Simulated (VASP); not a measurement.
Wanted: an ASE script for a VASP 6.6.1 run.

| Item | Value |
| --- | --- |
| Task | single point |
| Functional | LDA |
| Potentials or basis | VASP PAW LDA potentials, release 64 (Sb, Mg) |
| Cutoff | 520 eV |
| k mesh | 8 × 8 × 8 |
| Occupations | gaussian, width 0.02 eV |
| Spin | no spin polarisation |
| Further INCAR settings | ALGO = Normal; EDIFF = 1.00e-07 |

The structure of MgSb lies in MgSb.cif:

```cif
data_MgSb
_cell_length_a 5.95175200
_cell_length_b 5.95175200
_cell_length_c 5.95175200
_cell_angle_alpha 90.00000000
_cell_angle_beta 90.00000000
_cell_angle_gamma 90.00000000
_space_group_name_H-M_alt 'Fm-3m'
_space_group_name_Hall '-F 4 2 3'
_space_group_IT_number 225
loop_
_space_group_symop_operation_xyz
'x,y,z'
'-x,-y,-z'
'-y,x,z'
'y,-x,-z'
'-x,-y,z'
'x,y,-z'
'y,-x,z'
'-y,x,-z'
'x,-y,-z'
'-x,y,z'
'-y,-x,-z'
'y,x,z'
'-x,y,-z'
'x,-y,z'
'y,x,-z'
'-y,-x,z'
'z,x,y'
'-z,-x,-y'
'z,-y,x'
'-z,y,-x'
'z,-x,-y'
'-z,x,y'
'z,y,-x'
'-z,-y,x'
'-z,x,-y'
'z,-x,y'
'-z,-y,-x'
'z,y,x'
'-z,-x,y'
'z,x,-y'
'-z,y,x'
'z,-y,-x'
'y,z,x'
'-y,-z,-x'
'x,z,-y'
'-x,-z,y'
'-y,z,-x'
'y,-z,x'
'-x,z,y'
'x,-z,-y'
'-y,-z,x'
'y,z,-x'
'-x,-z,-y'
'x,z,y'
'y,-z,-x'
'-y,z,x'
'x,-z,y'
'-x,z,-y'
'x,y+1/2,z+1/2'
'-x,-y+1/2,-z+1/2'
'-y,x+1/2,z+1/2'
'y,-x+1/2,-z+1/2'
'-x,-y+1/2,z+1/2'
'x,y+1/2,-z+1/2'
'y,-x+1/2,z+1/2'
'-y,x+1/2,-z+1/2'
'x,-y+1/2,-z+1/2'
'-x,y+1/2,z+1/2'
'-y,-x+1/2,-z+1/2'
'y,x+1/2,z+1/2'
'-x,y+1/2,-z+1/2'
'x,-y+1/2,z+1/2'
'y,x+1/2,-z+1/2'
'-y,-x+1/2,z+1/2'
'z,x+1/2,y+1/2'
'-z,-x+1/2,-y+1/2'
'z,-y+1/2,x+1/2'
'-z,y+1/2,-x+1/2'
'z,-x+1/2,-y+1/2'
'-z,x+1/2,y+1/2'
'z,y+1/2,-x+1/2'
'-z,-y+1/2,x+1/2'
'-z,x+1/2,-y+1/2'
'z,-x+1/2,y+1/2'
'-z,-y+1/2,-x+1/2'
'z,y+1/2,x+1/2'
'-z,-x+1/2,y+1/2'
'z,x+1/2,-y+1/2'
'-z,y+1/2,x+1/2'
'z,-y+1/2,-x+1/2'
'y,z+1/2,x+1/2'
'-y,-z+1/2,-x+1/2'
'x,z+1/2,-y+1/2'
'-x,-z+1/2,y+1/2'
'-y,z+1/2,-x+1/2'
'y,-z+1/2,x+1/2'
'-x,z+1/2,y+1/2'
'x,-z+1/2,-y+1/2'
'-y,-z+1/2,x+1/2'
'y,z+1/2,-x+1/2'
'-x,-z+1/2,-y+1/2'
'x,z+1/2,y+1/2'
'y,-z+1/2,-x+1/2'
'-y,z+1/2,x+1/2'
'x,-z+1/2,y+1/2'
'-x,z+1/2,-y+1/2'
'x+1/2,y,z+1/2'
'-x+1/2,-y,-z+1/2'
'-y+1/2,x,z+1/2'
'y+1/2,-x,-z+1/2'
'-x+1/2,-y,z+1/2'
'x+1/2,y,-z+1/2'
'y+1/2,-x,z+1/2'
'-y+1/2,x,-z+1/2'
'x+1/2,-y,-z+1/2'
'-x+1/2,y,z+1/2'
'-y+1/2,-x,-z+1/2'
'y+1/2,x,z+1/2'
'-x+1/2,y,-z+1/2'
'x+1/2,-y,z+1/2'
'y+1/2,x,-z+1/2'
'-y+1/2,-x,z+1/2'
'z+1/2,x,y+1/2'
'-z+1/2,-x,-y+1/2'
'z+1/2,-y,x+1/2'
'-z+1/2,y,-x+1/2'
'z+1/2,-x,-y+1/2'
'-z+1/2,x,y+1/2'
'z+1/2,y,-x+1/2'
'-z+1/2,-y,x+1/2'
'-z+1/2,x,-y+1/2'
'z+1/2,-x,y+1/2'
'-z+1/2,-y,-x+1/2'
'z+1/2,y,x+1/2'
'-z+1/2,-x,y+1/2'
'z+1/2,x,-y+1/2'
'-z+1/2,y,x+1/2'
'z+1/2,-y,-x+1/2'
'y+1/2,z,x+1/2'
'-y+1/2,-z,-x+1/2'
'x+1/2,z,-y+1/2'
'-x+1/2,-z,y+1/2'
'-y+1/2,z,-x+1/2'
'y+1/2,-z,x+1/2'
'-x+1/2,z,y+1/2'
'x+1/2,-z,-y+1/2'
'-y+1/2,-z,x+1/2'
'y+1/2,z,-x+1/2'
'-x+1/2,-z,-y+1/2'
'x+1/2,z,y+1/2'
'y+1/2,-z,-x+1/2'
'-y+1/2,z,x+1/2'
'x+1/2,-z,y+1/2'
'-x+1/2,z,-y+1/2'
'x+1/2,y+1/2,z'
'-x+1/2,-y+1/2,-z'
'-y+1/2,x+1/2,z'
'y+1/2,-x+1/2,-z'
'-x+1/2,-y+1/2,z'
'x+1/2,y+1/2,-z'
'y+1/2,-x+1/2,z'
'-y+1/2,x+1/2,-z'
'x+1/2,-y+1/2,-z'
'-x+1/2,y+1/2,z'
'-y+1/2,-x+1/2,-z'
'y+1/2,x+1/2,z'
'-x+1/2,y+1/2,-z'
'x+1/2,-y+1/2,z'
'y+1/2,x+1/2,-z'
'-y+1/2,-x+1/2,z'
'z+1/2,x+1/2,y'
'-z+1/2,-x+1/2,-y'
'z+1/2,-y+1/2,x'
'-z+1/2,y+1/2,-x'
'z+1/2,-x+1/2,-y'
'-z+1/2,x+1/2,y'
'z+1/2,y+1/2,-x'
'-z+1/2,-y+1/2,x'
'-z+1/2,x+1/2,-y'
'z+1/2,-x+1/2,y'
'-z+1/2,-y+1/2,-x'
'z+1/2,y+1/2,x'
'-z+1/2,-x+1/2,y'
'z+1/2,x+1/2,-y'
'-z+1/2,y+1/2,x'
'z+1/2,-y+1/2,-x'
'y+1/2,z+1/2,x'
'-y+1/2,-z+1/2,-x'
'x+1/2,z+1/2,-y'
'-x+1/2,-z+1/2,y'
'-y+1/2,z+1/2,-x'
'y+1/2,-z+1/2,x'
'-x+1/2,z+1/2,y'
'x+1/2,-z+1/2,-y'
'-y+1/2,-z+1/2,x'
'y+1/2,z+1/2,-x'
'-x+1/2,-z+1/2,-y'
'x+1/2,z+1/2,y'
'y+1/2,-z+1/2,-x'
'-y+1/2,z+1/2,x'
'x+1/2,-z+1/2,y'
'-x+1/2,z+1/2,-y'
loop_
_atom_site_label
_atom_site_type_symbol
_atom_site_symmetry_multiplicity
_atom_site_Wyckoff_symbol
_atom_site_fract_x
_atom_site_fract_y
_atom_site_fract_z
_atom_site_occupancy
Sb1 Sb 4 b 0.5000000000 0.0000000000 0.0000000000 1
Mg1 Mg 4 a 0.0000000000 0.0000000000 0.0000000000 1
```

The cell comes from a database or a generator and needn't be the stable form of this composition.

One way to write it, as run:

run.py

```python
from ase.calculators.vasp import Vasp
from ase.dft.bandgap import bandgap
from ase.io import read

atoms = read('MgSb.cif', primitive_cell=True, subtrans_included=False)
calc = Vasp(
    directory='calc',
    xc='lda',
    pp='LDA',
    setups='recommended',
    prec='Accurate',
    encut=520,
    ediff=1e-07,
    ismear=0,
    sigma=0.02,
    lreal=False,
    lasph=True,
    nelm=100,
    algo='Normal',
    isif=2,
    lwave=False,
    lcharg=False,
    kpts=[8, 8, 8],
    gamma=True,
)
atoms.calc = calc

print('energy (eV):', atoms.get_potential_energy())
print('free energy (eV):', atoms.get_potential_energy(force_consistent=True))
print('forces (eV/A):')
print(atoms.get_forces())
print('stress (eV/A^3, Voigt):', atoms.get_stress())
print('Fermi level (eV):', calc.get_fermi_level())
gap, top, bottom = bandgap(calc)
print('band gap (eV):', gap, 'from (spin, k, band)', top, 'to', bottom)
```

Potentials or basis: VASP PAW LDA potentials, release 64 (Sb, Mg).

Run with:

```bash
$ python run.py
```

It gave:

The pressure is -3.2 GPa and the band gap on the k mesh is none (metal or under the smearing width).

It took 9.6 s on 1 thread of Intel(R) Xeon(R) 6975P-C (Granite Rapids), with other jobs on the host, peak memory 0.16 GiB.
